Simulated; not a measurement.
# H3OF — field gradients at the nuclei

The cell is a structure deposited in the COD whose atoms were relaxed with PBE, the cell held.

```xyz
20
Lattice="6.2100 0.0000 0.0000 0.0000 4.1720 0.0000 0.0000 0.0000 6.1950" Properties=species:S:1:pos:R:3 pbc="T T T"
H     2.4112    1.8942    1.6394
H     0.6938    2.2778    4.7369
H     5.5162    0.1918    1.4581
H     3.7988    3.9802    4.5556
H     3.7988    2.2778    4.5556
H     5.5162    1.8942    1.4581
H     0.6938    3.9802    4.7369
H     2.4112    0.1918    1.6394
H     1.8797    1.0430    0.2949
H     1.2253    3.1290    3.3924
H     4.9847    1.0430    2.8026
H     4.3303    3.1290    5.9001
O     2.5695    1.0430    1.0701
O     0.5355    3.1290    4.1676
O     5.6745    1.0430    2.0274
O     3.6405    3.1290    5.1249
F     2.1849    3.1290    2.3363
F     0.9201    1.0430    5.4338
F     5.2899    3.1290    0.7612
F     4.0251    1.0430    3.8587
```

Sites (sets of like atoms) are named by element and the number of their first atom in this list.

All values are calculated (DFT, PBE, plane waves and PAW, scalar-relativistic, 420 eV cutoff, Γ-centred 3×5×3 k-points, Fermi–Dirac smearing 0.02 eV), not measured.

Conventions: |V_zz| ≥ |V_yy| ≥ |V_xx|, η = (V_xx − V_yy)/V_zz, C_Q = eQV_zz/h. Directions are in the Cartesian axes of the cell vectors above, for the atom listed; none is given where the gradient is under 0.02 or η is above 0.95.

Problem. Which values are expected at the nuclei?

Solution. 

| site | first atom | first shell | V_zz (10²¹ V/m²) | η | direction of V_zz (x, y, z) |
| --- | --- | --- | --- | --- | --- |
| H1 | 1 | 1 O at 1.04 Å; also 1 F at 1.44 Å | 1.89 | 0.15 | -0.13 0.82 0.56 |
| H9 | 9 | 1 O at 1.04 Å; also 1 F at 1.43 Å | 1.84 | 0.18 | 0.65 0.00 0.76 |
| O | 13 | 3 H at 1.04 Å | -11.61 | 0.03 | 0.93 0.00 -0.37 |
| F | 17 | 3 O at 2.46–2.47 Å; also 3 H at 1.43–1.44 Å, 1 O at 3.15 Å, 2 F at 3.17 Å | -6.87 | 0.03 | 0.83 0.00 0.56 |

At H1 and H9 V_zz points along its bond to O (within 2°) in each case. At O and F V_zz stands upright on the plane through its three neighbours (within 1°) in each case.

The run behind this (20 atoms in its input) took 21 s of wall time on one thread of Intel Xeon 6975P-C (Granite Rapids), with a peak memory of 0.51 GiB. Launch command: `dft run input.yaml --threads 1 --pin off --max-ram 3072MiB --backend cpu --events-out ev --progress --plain --runs-dir out`. The host was shared, and the program was a development build.
